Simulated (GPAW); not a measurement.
# SnS (Fm-3m) in GPAW: equation of state

Aim: energy against volume of SnS in PBEsol, for its equilibrium volume and stiffness.

Everything below comes from runs of GPAW 26.7.0. Logs are shortened: lines on timing, memory, paths and dates and some standing lists are left out, and cuts for length are marked. The log counts tension as positive stress, the text compression.

## (1) The structure

Symmetry: Fm-3m, No. 225, cubic system. The conventional cell has a = 5.800 Å, b = 5.800 Å, c = 5.800 Å, α = 90.00°, β = 90.00°, γ = 90.00°. Sn (site symmetry m-3m) has 6 S at 2.90 Å as nearest neighbours. Around S (site symmetry m-3m) lie 6 Sn at 2.90 Å.

Measurements of this composition are mostly on another form, of space group No. 62.

## (2) Equation of state, PBEsol

File run.py:

```python
from ase import Atoms
from ase.eos import EquationOfState
from ase.io import Trajectory
from ase.units import GPa
from gpaw import GPAW, PW, setup_paths

setup_paths.insert(0, '.')

atoms = Atoms(['Sn', 'S'],
              cell=[[0.0, 2.9, 2.9],
                    [2.9, 0.0, 2.9],
                    [2.9, 2.9, 0.0]],
              scaled_positions=[[0.5, 0.5, 0.5],
                                [0.0, 0.0, 0.0]],
              pbc=True)

traj = Trajectory('eos.traj', 'w')
volumes, energies = [], []
for x in [0.94, 0.96, 0.98, 1.0, 1.02, 1.04, 1.06]:
    a = atoms.copy()
    a.set_cell(atoms.cell * x**(1 / 3), scale_atoms=True)
    calc = GPAW(mode=PW(600),
                xc='PBEsol',
                kpts={'size': (8, 8, 8), 'gamma': True},
                occupations={'name': 'fermi-dirac', 'width': 0.05},
                nbands=19,
                convergence={'density': 1e-05, 'energy': 1e-05},
                maxiter=150,
                txt=f'eos-{x:.2f}.txt')
    a.calc = calc
    energies.append(a.get_potential_energy(force_consistent=True))
    volumes.append(a.get_volume())
    p = -a.get_stress()[:3].mean() / GPa
    calc.write(f'eos-{x:.2f}.gpw')
    traj.write(a)
    print(f'{x:.2f} {volumes[-1]:10.4f} A^3 {energies[-1]:14.6f} eV {p:9.3f} GPa', flush=True)

v0, e0, B = EquationOfState(volumes, energies, eos='birchmurnaghan').fit()
print(f'V0 = {v0:.4f} A^3, E0 = {e0:.6f} eV, B0 = {B / GPa:.2f} GPa')
```

Potentials or basis: PAW data sets generated in the run's folder for this functional, pw.

Run with:

```sh
> gpaw-setup -f PBEsol S Sn
> OMP_NUM_THREADS=1 python run.py
```

What it wrote:

```text
__  _  _
 | _ |_)|_||  |
 |__||  | ||/\| - 26.7.0

Input parameters:
  mode=PW(ecut=600.0),
  convergence={'density': 1e-05, 'energy': 1e-05},
  kpts=MonkhorstPack(size=(8, 8, 8), gamma=True),
  maxiter=150,
  nbands=19,
  occupations=Occupations(name='fermi-dirac', width=0.05),
  xc=XC(name='PBEsol')

Diagonalizing LCAO Hamiltonian
Converting LCAO to pw mode

                Sn

       S

Atoms  # Å, Bohr magnetons
|   | symbol |        x |        y |        z |    initial magnetic moments |
|---|--------|----------|----------|----------|-----------------------------|
| 0 |     Sn | 2.840800 | 2.840800 | 2.840800 | ( 0.0000,  0.0000,  0.0000) |
| 1 |      S | 0.000000 | 0.000000 | 0.000000 | ( 0.0000,  0.0000,  0.0000) |

Unit cell  # Å
| periodic |        x |        y |        z |  lengths |    angles |
|----------|----------|----------|----------|----------|-----------|
|      yes | 0.000000 | 2.840800 | 2.840800 | 4.017497 | 60.000000 |
|      yes | 2.840800 | 0.000000 | 2.840800 | 4.017497 | 60.000000 |
|      yes | 2.840800 | 2.840800 | 0.000000 | 4.017497 | 60.000000 |

Number of symmetries: 48
Symmetry operations  # r_c * U_cc + t_c -> r_c
|    | kind |            matrix            |
|----|------|------------------------------|
|  0 |  σ   |  1, 0, 0,  1, 0,-1,  1,-1, 0 |
|  1 |  C2  |  1, 0, 0,  1,-1, 0,  1, 0,-1 |
|  2 |  E   |  1, 0, 0,  0, 1, 0,  0, 0, 1 |
|  3 |  σ   |  1, 0, 0,  0, 0, 1,  0, 1, 0 |
|  4 |  C4  |  1, 0,-1,  1, 0, 0,  1,-1, 0 |
|  5 |  S6  |  1, 0,-1,  1,-1, 0,  1, 0, 0 |
|  6 |  σ   |  1, 0,-1,  0, 1,-1,  0, 0,-1 |
|  7 |  C3  |  1, 0,-1,  0, 0,-1,  0, 1,-1 |
|  8 |  S6  |  1,-1, 0,  1, 0, 0,  1, 0,-1 |
|  9 |  C4  |  1,-1, 0,  1, 0,-1,  1, 0, 0 |
| 10 |  C3  |  1,-1, 0,  0,-1, 1,  0,-1, 0 |
| 11 |  σ   |  1,-1, 0,  0,-1, 0,  0,-1, 1 |
| 12 |  σ   |  0, 1, 0,  1, 0, 0,  0, 0, 1 |
| 13 |  C4  |  0, 1, 0,  0, 1,-1, -1, 1, 0 |
| 14 |  C3  |  0, 1, 0,  0, 0, 1,  1, 0, 0 |
| 15 |  S6  |  0, 1, 0, -1, 1, 0,  0, 1,-1 |
| 16 |  C2  |  0, 1,-1,  1, 0,-1,  0, 0,-1 |
| 17 |  σ   |  0, 1,-1,  0, 1, 0, -1, 1, 0 |
| 18 |  S4  |  0, 1,-1,  0, 0,-1,  1, 0,-1 |
| 19 |  C4  |  0, 1,-1, -1, 1, 0,  0, 1, 0 |
| 20 |  C3  |  0, 0, 1,  1, 0, 0,  0, 1, 0 |
| 21 |  σ   |  0, 0, 1,  0, 1, 0,  1, 0, 0 |
| 22 |  S6  |  0, 0, 1,  0,-1, 1, -1, 0, 1 |
| 23 |  C4  |  0, 0, 1, -1, 0, 1,  0,-1, 1 |
| 24 |  S4  |  0, 0,-1,  1, 0,-1,  0, 1,-1 |
| 25 |  C3  |  0, 0,-1,  0, 1,-1,  1, 0,-1 |
| 26 |  C2  |  0, 0,-1,  0,-1, 0, -1, 0, 0 |
| 27 |  S6  |  0, 0,-1, -1, 0, 0,  0,-1, 0 |
| 28 |  S4  |  0,-1, 1,  1,-1, 0,  0,-1, 0 |
| 29 |  C4  |  0,-1, 1,  0, 0, 1, -1, 0, 1 |
| 30 |  C2  |  0,-1, 1,  0,-1, 0,  1,-1, 0 |
| 31 |  σ   |  0,-1, 1, -1, 0, 1,  0, 0, 1 |
| 32 |  C3  |  0,-1, 0,  1,-1, 0,  0,-1, 1 |
| 33 |  S6  |  0,-1, 0,  0, 0,-1, -1, 0, 0 |
| 34 |  S4  |  0,-1, 0,  0,-1, 1,  1,-1, 0 |
| 35 |  C2  |  0,-1, 0, -1, 0, 0,  0, 0,-1 |
| 36 |  C2  | -1, 1, 0,  0, 1, 0,  0, 1,-1 |
| 37 |  S6  | -1, 1, 0,  0, 1,-1,  0, 1, 0 |
| 38 |  S4  | -1, 1, 0, -1, 0, 1, -1, 0, 0 |
| 39 |  C3  | -1, 1, 0, -1, 0, 0, -1, 0, 1 |
| 40 |  S6  | -1, 0, 1,  0, 0, 1,  0,-1, 1 |
| 41 |  C2  | -1, 0, 1,  0,-1, 1,  0, 0, 1 |
| 42 |  C3  | -1, 0, 1, -1, 1, 0, -1, 0, 0 |
| 43 |  S4  | -1, 0, 1, -1, 0, 0, -1, 1, 0 |
| 44 |  C2  | -1, 0, 0,  0, 0,-1,  0,-1, 0 |
| 45 |  i   | -1, 0, 0,  0,-1, 0,  0, 0,-1 |
| 46 |  σ   | -1, 0, 0, -1, 1, 0, -1, 0, 1 |
| 47 |  C2  | -1, 0, 0, -1, 0, 1, -1, 1, 0 |

BZ-sampling:
  Number of BZ points: 512
  Number of IBZ points: 29

  Monkhorst-Pack size: [8, 8, 8]
  Monkhorst-Pack shift: [0.0625, 0.0625, 0.0625]

K-points  # in reciprocal-cell coordinates
|     |                                coordinates |     weight |
|-----|--------------------------------------------|------------|
|   0 | (  0.00000000,   0.00000000,   0.00000000) | 0.00195312 |
|   1 | (  0.12500000,   0.12500000,   0.00000000) | 0.01171875 |
|   2 | (  0.12500000,   0.12500000,   0.12500000) | 0.01562500 |
|   3 | (  0.25000000,   0.12500000,   0.12500000) | 0.02343750 |
|   4 | (  0.25000000,   0.25000000,   0.00000000) | 0.01171875 |
|   5 | (  0.25000000,   0.25000000,   0.12500000) | 0.04687500 |
|   6 | (  0.25000000,   0.25000000,   0.25000000) | 0.01562500 |
|   7 | (  0.37500000,   0.25000000,  -0.37500000) | 0.04687500 |
|   8 | (  0.37500000,   0.25000000,   0.12500000) | 0.04687500 |
|   9 | (  0.37500000,   0.25000000,   0.25000000) | 0.04687500 |
| ... |                                            |            |
|  28 | (  0.50000000,   0.50000000,   0.50000000) | 0.00781250 |

Plane wave coefficients: 1543
Cutoff: 600.0 eV

Spin-components: 1 (collinear spins)
Bands:           19
Projectors:      11
Spin-degeneracy: 2
Datatype:        complex128

Parallelization:
  kpt:    1
  domain: 1
  band:   1

Density:
  Valence electrons: 20.0
  Components: 1
  Grid points: [24 24 24]
  Charge: 0.0  # |e|

Potential:
  Grid points: [24 24 24]

species:
  Sn:
    name:    Tin
    Z:       50.0
    valence: 14
    core:    36
    charge:  0.0  # [|e|]
    compensation charges:
      type: gauss
      rc: 0.38  # [Å]
      lmax: 2
    cutoffs:
      filter: 2.23  # [Å]
      core: 2.35  # [Å]
    projectors
    | kind |    occ | energy [eV] | rcut [Å] |
    |------|--------|-------------|----------|
    |   5s |  2.000 |     -10.584 |    1.201 |
    |   5p |  2.000 |      -3.711 |    1.270 |
    |   4d | 10.000 |     -25.798 |    1.185 |
    |    s |        |      16.628 |    1.201 |
    |    p |        |      23.501 |    1.270 |
    |    d |        |       1.413 |    1.185 |

    Using partial waves for Sn as LCAO basis

  S:
    name:    Sulfur
    Z:       16.0
    valence: 6
    core:    10
    charge:  0.0  # [|e|]
    compensation charges:
      type: gauss
      rc: 0.24  # [Å]
      lmax: 2
    cutoffs:
      filter: 1.77  # [Å]
      core: 1.66  # [Å]
    projectors
    | kind |    occ | energy [eV] | rcut [Å] |
    |------|--------|-------------|----------|
    |   3s |  2.000 |     -17.192 |    0.974 |
    |   3p |  4.000 |      -6.978 |    0.979 |
    |    s |        |      10.020 |    0.974 |
    |    p |        |      20.234 |    0.979 |
    |    d |        |       0.000 |    0.900 |

    Using partial waves for S as LCAO basis

Reference energy: -178776.102675  # eV

eigensolver:
  PPCG
  Converge bands: occupied
  niter=2

density mixing:
  MSR1-Mixer
  Pratt-step length: 0.05
  Maximum mixing coefficient: 0.75
  Old densities: 10
  SVD Regularization: 0.005
  Good broyden scale: 1.0
  Trust region scale: 1.0
  Backstep threshold: 4.0
  History deletion threshold: 6.0
  Fourier metric: weight=20.0, sigma=0.015

occupation numbers:
  Fermi-Dirac:
    width: 0.0500  # eV

poisson solver:
  ecut: 4800.0  # eV

xc functional:
  name: PBEsol with 2 nearest neighbor stencil

convergence criteria:
- Maximum integral of absolute [dens]ity change: 1e-05 electrons / valence electron
- Maximum [total energy] change in last 3 cyles: 1e-05 eV / valence electron
- Maximum integral of absolute [eigenst]ate change: 4e-08 eV^2 / valence electron
maximum number of iterations: 150

SCF iterations
|iter     | |      energy | eigst |  dens |
|---------|-|-------------|-------|-------|
|iter:   1| |   -9.917542 | -0.04 |       |
|iter:   2| |   -9.869038 | -2.16 | -1.29 |
|iter:   3| |   -9.702564 | -2.20 | -1.34 |
|iter:   4| |   -9.701975 | -4.18 | -1.94 |
|iter:   5| |   -9.702042 | -4.68 | -2.33 |
|iter:   6| |   -9.702047c| -6.26 | -3.40 |
|iter:   7| |   -9.702048c| -7.11 | -3.86 |
|iter:   8| |   -9.702048c| -7.76c| -4.85 |
|iter:   9| |   -9.702048c| -8.35c| -5.55c|

Converged in 9 steps
Energy contributions relative to reference atoms: (reference = -178776.102675)

Energy contributions:
  Kinetic:          13.123121
  Coulomb:         -13.047525
  Zero:              0.074213
  External:          0.000000
  Xc:               -9.851836
  Entropy:          -0.000043
  Spinorbit:         0.000000
  ----------------------------
  Free energy:      -9.702069
  Extrapolated:     -9.702048

dipole moment: (-18.248399, -18.248399, -18.248399)  # |e|*Ang

Fermi level: 7.194
Eigenvalues  # (at kpt = [0.000, 0.000, 0.000])
| band index |      eig [eV] | occ [0-2] |
|------------|---------------|-----------|
|          0 |       -14.544 |     2.000 |
|        ... |               |           |
|          2 |       -14.544 |     2.000 |
|          3 |       -14.544 |     2.000 |
|          4 |       -14.544 |     2.000 |
|          5 |        -7.514 |     2.000 |
|          6 |         2.368 |     2.000 |
|          7 |         4.177 |     2.000 |
[... 9 lines left out ...]
|         17 |        15.083 |     0.000 |
|         18 |        15.426 |     0.000 |

Gap: 0.734 eV
Transition (v -> c):
  (s=0, k=28, n=9, [0.50, 0.50, 0.50]) -> (s=0, k=23, n=10, [0.50, 0.38, 0.38])
Direct/indirect transitions are different
Direct gap: 0.800 eV
Transition at: (s=0, k=23, n=9, [0.50, 0.38, 0.38])

Stress tensor  # eV/Ang^3
|         x |         y |         z |
|-----------|-----------|-----------|
| -0.010791 |  0.000000 |  0.000000 |
|  0.000000 | -0.010791 |  0.000000 |
|  0.000000 |  0.000000 | -0.010791 |

# Writing to eos-0.94.gpw (mode='')
```

Run time: 3.2 min. Hardware: 1 thread of Arm Neoverse N1, shared host; peak memory 0.3 GiB.

Results:

* Equilibrium volume: 23.57 Å³/atom
* Bulk modulus: 61 GPa
* Pressure derivative of the bulk modulus: 4.1

Energy against volume, from the lowest point:
```
volume (Å³/atom)  energy (meV/atom)
          22.926               3.29
          23.413               0.00
          23.901               0.71
          24.389               5.00
          24.877              12.55
          25.365              23.02
          25.852              36.12
```
